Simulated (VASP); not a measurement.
Crystal: LaC2.

```
La C
1.0
    -1.96700    1.96700    3.28600
     1.96700   -1.96700    3.28600
     1.96700    1.96700   -3.28600
La C
1 2
Direct
  0.00000 0.00000 0.00000
  0.40300 0.40300 0.00000
  0.59700 0.59700 0.00000
```

* Program: VASP 6.6.1
* Task: relaxation of cell and atoms
* Functional: PBEsol
* Potentials or basis: VASP PAW PBE potentials, release 64 (La, C)
* Cutoff: 520 eV
* k mesh: 16 × 16 × 16
* Occupations: gaussian, width 0.1 eV
* Spin: no spin polarisation

At the start: pressure -1.0 GPa; volume 16.95 Å³/atom.

Q: Where does the relaxation end?

A: Over 12 steps the energy falls by 9.5 meV/atom and the volume is 16.47 Å³/atom (-2.9 %); space group I4/mmm (No. 139, to 0.05 Å).

Step by step:
```csv
step,energy change (eV),largest force (eV/Å),pressure (GPa),volume (Å³)
1,0.0000,1.4475,-1.02,50.86
2,0.3775,5.1816,-8.41,50.05
3,-0.0173,0.1511,-2.79,50.73
4,-0.0174,0.0621,-2.69,50.74
5,-0.0264,0.0372,1.12,48.92
6,-0.0284,0.0401,-0.07,49.45
7,-0.0286,0.0635,0.07,49.40
8,-0.0286,0.0483,0.05,49.41
9,-0.0284,0.1176,-0.22,49.40
10,-0.0286,0.0000,-0.03,49.41
11,-0.0286,0.0011,-0.03,49.41
12,-0.0286,0.0009,-0.01,49.40
```

Final structure:
```
CELL_PARAMETERS angstrom
-1.94477 1.94477 3.26506
1.94477 -1.94477 3.26506
1.94477 1.94477 -3.26506
ATOMIC_POSITIONS crystal
La 0.00000 0.00000 0.00000
C 0.40074 0.40074 0.00000
C 0.59926 0.59926 0.00000
```

Caveat: the PAW data sets were made with another functional, which shifts forces and pressure a little.

Run time: the PBEsol cell relaxation behind this (3 atoms in its input) needed 3 min on 4 MPI ranks of Intel Xeon 6975P-C (Granite Rapids). Launch command: `mpirun -np 4 vasp_std > vasp.out`. The host was shared, so the time is rough.
